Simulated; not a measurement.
**Trial inputs on Al**

The reference input for the program (plane-wave DFT with PAW):

```yaml
crystal:
  lattice:
    - [0.0, 2.0194648466, 2.0194648466]
    - [2.0194648466, 0.0, 2.0194648466]
    - [2.0194648466, 2.0194648466, 0.0]
  atoms:
    - { symbol: Al, position: [0.0, 0.0, 0.0] }
basis:
  ecutwfc: 420
kpoints:
  mp_grid: { grid: [10, 10, 10] }
hamiltonian:
  xc: pbe
scf:
  occupations: { method: gaussian, width: 0.1 }
output:
  forces: true
  stress: true
  eigenvalues: true
```

Command:

```bash
dft run input.yaml --threads 1 --pin off --max-ram 1331MiB --backend cpu --events-out ev --progress --plain --runs-dir out
```

The run converges in 6 SCF iterations on 47 irreducible k-points: pressure -0.02 GPa, no gap.

These settings were drawn at random to show what each does; none of the numbers is a converged property of the crystal. Each trial's input is given as a difference from the reference's; energies are extrapolated to zero smearing where there is one, and pressure is positive in compression. Charged cells sit in a uniform background, and their pressures hang on that convention.

Problem. Trial 1:

```diff
+total_charge: -0.5
 basis:
+  ecutrho_ratio: 3
 scf:
-  occupations: { method: gaussian, width: 0.1 }
+  occupations: { method: fermi_dirac, width: "100 K" }
+  lower_state_search: standard
+  max_iter: 20
```

How does this run end?

Solution. The run converges in 6 SCF iterations on 47 irreducible k-points: pressure -20.73 GPa (with the neutralising background of the charged cell), no gap. It warns that the density cutoff lies under the recommended one.

Problem. Trial 2 (volume scaled):

```diff
 crystal:
   lattice:
-    - [0.0, 2.0194648466, 2.0194648466]
-    - [2.0194648466, 0.0, 2.0194648466]
-    - [2.0194648466, 2.0194648466, 0.0]
+    - [0.0, 2.0460398, 2.0460398]
+    - [2.0460398, 0.0, 2.0460398]
+    - [2.0460398, 2.0460398, 0.0]
+total_charge: -0.5
 basis:
-  ecutwfc: 420
+  ecutwfc: "8 Ha"
 scf:
-  occupations: { method: gaussian, width: 0.1 }
+  occupations: { method: tetrahedron }
```

What does the program give?

Solution. The run converges in 5 SCF iterations on 47 irreducible k-points: pressure -19.80 GPa (with the neutralising background of the charged cell) (unreliable at so low a cutoff), no gap. It warns that the printed bands weren't solved further after the SCF; that the cutoff lies under the recommended one, 420 eV for these potentials; that forces and stress under tetrahedra may miss the energy's slope.

Problem. Trial 3:

```diff
 kpoints:
-  mp_grid: { grid: [10, 10, 10] }
+  mp_grid: { grid: [4, 4, 4], shift: [0, 0, 0.5] }
 scf:
-  occupations: { method: gaussian, width: 0.1 }
+  occupations: { method: cold, width: "0.005 Ry" }
```

What does the program give?

Solution. The run converges in 4 SCF iterations on 10 irreducible k-points: energy 35.7 meV per atom above the reference, pressure 0.40 GPa, no gap. It warns that the mesh lowers the symmetry.

Problem. Trial 4:

```diff
 kpoints:
-  mp_grid: { grid: [10, 10, 10] }
+  mp_grid: { grid: [7, 4, 10] }
 scf:
+  eigensolver: { mixed_precision: false }
+  max_iter: 80
```

What does the program give?

Solution. The run converges in 6 SCF iterations on 142 irreducible k-points: energy 15.2 meV per atom above the reference, pressure 0.06 GPa, no gap. It warns that the mesh lowers the symmetry.

Problem. Trial 5:

```diff
 basis:
+  ecutrho_ratio: 6
 kpoints:
-  mp_grid: { grid: [10, 10, 10] }
+  mp_grid: { grid: [6, 6, 6] }
 output:
+  dos: { projected: true }
```

What happens?

Solution. The run converges in 6 SCF iterations on 16 irreducible k-points: energy 85.2 meV per atom below the reference, pressure 0.62 GPa, no gap.

Problem. Trial 6:

```diff
 basis:
-  ecutwfc: 420
+  ecutwfc: "25 Ry"
 hamiltonian:
-  xc: pbe
+  xc: rpbe
 scf:
-  occupations: { method: gaussian, width: 0.1 }
+  occupations: { method: cold, width: 0.14 }
```

How does this run end?

Solution. The run converges in 5 SCF iterations on 47 irreducible k-points: pressure 1.28 GPa, no gap. It warns that the cutoff lies under the recommended one, 420 eV for these potentials.

Problem. Trial 7:

```diff
 basis:
+  ecutrho_ratio: -4
 kpoints:
-  mp_grid: { grid: [10, 10, 10] }
+  mp_grid: { kspacing: 0.32 }
 scf:
-  occupations: { method: gaussian, width: 0.1 }
+  occupations: { method: cold, width: room }
+  mixing: { algorithm: anderson, beta: 0.16, ndim: 20, preconditioner: kerker }
+  max_iter: 52
```

What happens?

Solution. The program refuses the input:

```text
Error: YAML parse error: error: line 10 column 18: invalid u32
```

Next try, with these keys changed back:

```diff
 basis:
-  ecutrho_ratio: -4
```

The program refuses the input:

```text
Error: YAML parse error: error: line 15 column 39: expected `<number> [<unit>]`, got `room`
```

Next try, with these keys changed back:

```diff
 scf:
-  occupations: { method: cold, width: room }
+  occupations: { method: gaussian, width: 0.1 }
```

The run converges in 5 SCF iterations on 35 irreducible k-points: energy 9.96 meV per atom above the reference, pressure 0.48 GPa, no gap.

Problem. Trial 8:

```diff
 crystal:
+  symmetry: { detect: false }
 kpoints:
-  mp_grid: { grid: [10, 10, 10] }
+  mp_grid: { kspacing: 0.95 }
 scf:
-  occupations: { method: gaussian, width: 0.1 }
+  occupations: { method: tetrahedron_uncorrected }
+  max_iter: 30
+  convergence: { dr2_threshold: "1e-8 eV" }
 output:
+  dos: { projected: true }
```

What happens?

Solution. The run converges in 6 SCF iterations on 14 irreducible k-points: energy 1.22 eV per atom above the reference, pressure 4.65 GPa, no gap. It warns that the printed bands weren't solved further after the SCF; that the SCF threshold is loose for the stress.

Problem. Trial 9 (volume scaled):

```diff
 crystal:
   lattice:
-    - [0.0, 2.0194648466, 2.0194648466]
-    - [2.0194648466, 0.0, 2.0194648466]
-    - [2.0194648466, 2.0194648466, 0.0]
+    - [0.0, 1.9569666673, 1.9569666673]
+    - [1.9569666673, 0.0, 1.9569666673]
+    - [1.9569666673, 1.9569666673, 0.0]
   atoms:
-    - { symbol: Al, position: [0.0, 0.0, 0.0] }
+    - { symbol: Al, position: [0.0, 0.0, 0.0], spin: -1.0 }
 basis:
-  ecutwfc: 420
+  ecutwfc: 390
+  xc_grid: 4
 kpoints:
-  mp_grid: { grid: [10, 10, 10] }
+  mp_grid: { grid: [1, 1, 1] }
 scf:
+  lower_state_search: "off"
+  n_extra_bands: 20
+  max_iter: 76
 output:
+  populations: true
+magnetization:
+  spin_polarized: true
```

What does the program give?

Solution. The run converges in 8 SCF iterations on 1 irreducible k-point: energy 3.02 eV per atom above the reference, pressure 8.19 GPa, no gap, cell moment -1.00 μB. It warns that the cutoff lies under the recommended one, 420 eV for these potentials; that the state wasn't tested for a lower one.

Problem. Trial 10:

```diff
 crystal:
   atoms:
-    - { symbol: Al, position: [0.0, 0.0, 0.0] }
+    - { symbol: Al, position: [0.0, 0.0, 0.0], spin: -5.0 }
+  symmetry: { detect: true }
 basis:
-  ecutwfc: 420
+  ecutwfc: 320
 kpoints:
-  mp_grid: { grid: [10, 10, 10] }
+  mp_grid: { grid: [2, 2, 2] }
 hamiltonian:
-  xc: pbe
+  xc: rpbe
+  dispersion: none
 scf:
-  occupations: { method: gaussian, width: 0.1 }
+  occupations: { method: gaussian, width: 0.31 }
+  lower_state_search: "off"
+  n_extra_bands: 5
 output:
+  populations: true
+magnetization:
+  spin_polarized: true
```

What happens?

Solution. The run converges in 16 SCF iterations on 3 irreducible k-points: pressure -3.20 GPa, no gap, cell moment 0.00 μB. It warns that the cutoff lies under the recommended one, 420 eV for these potentials; that the count of filled bands differs between k-points; that the starting moments were lost.

Wall-clock times, where recorded: PBE single point (9 runs), 1.1 to 2.6 s each; RPBE single point (2 runs), 1.9 to 2 s each. They ran on one thread (processor not recorded). The times give a sense of scale, and aren't a controlled comparison. The program was a development build.
